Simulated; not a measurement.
Crystal: FeSi2 (Linzhiite).

```xyz
3
Lattice="2.6840 0.0000 0.0000 0.0000 2.6840 0.0000 0.0000 0.0000 5.1280" Properties=species:S:1:pos:R:3 pbc="T T T"
Fe    0.0000    0.0000    0.0000
Si    1.3420    1.3420    3.7434
Si    1.3420    1.3420    1.3846
```

Base run:

* Program: an electronic-structure code
* Functional: PBEsol
* Potentials or basis: all-electron LAPW, scalar-relativistic
* Cutoff: 264 eV (chosen from the basis error)
* Basis error allowed: 0.002 eV/atom
* k mesh: 10 × 10 × 5
* Occupations: fermi-dirac, width 0.05 eV
* Spin: collinear spin, ferromagnetic start
* Starting moments: [3.0, 0.0, 0.0] μB
* Hubbard terms: Fe d U = 8 eV

Its results: band gap on the k mesh none (metal or under the smearing width); pressure 26.3 GPa; net moment 2.14 μB per cell; site moments Fe +2.33; Si -0.06 μB; largest force 2.058 eV/Å.

Problem. The run is repeated on the same cell with these changes: hubbard terms from Fe d U = 8 eV to Fe d U = 6 eV. What comes out?

Solution. Band gap on the k mesh none (metal or under the smearing width); pressure 17.8 GPa; net moment 1.90 μB per cell; site moments Fe +2.07; Si -0.06 μB; largest force 1.449 eV/Å.

Caveats: the magnetic state may not be the lowest; U is the effective U less J, on atomic orbitals that reach past the spheres; the U is typed as a test and isn't derived for this compound; forces of over 1 eV/Å show positions far from the minimum, so gaps and moduli don't describe the material at rest.

Timing: of two timed runs behind this (inputs of 3 atoms), the shorter needed 15 s of wall time and the longer 19 s, on 4 threads of Arm Neoverse V2. Launch command: `dft run input.yaml --threads 4 --pin off --max-ram 12288MiB --backend cpu --events-out ev --progress --plain --runs-dir out`. The hosts were shared, and the program was a development build.
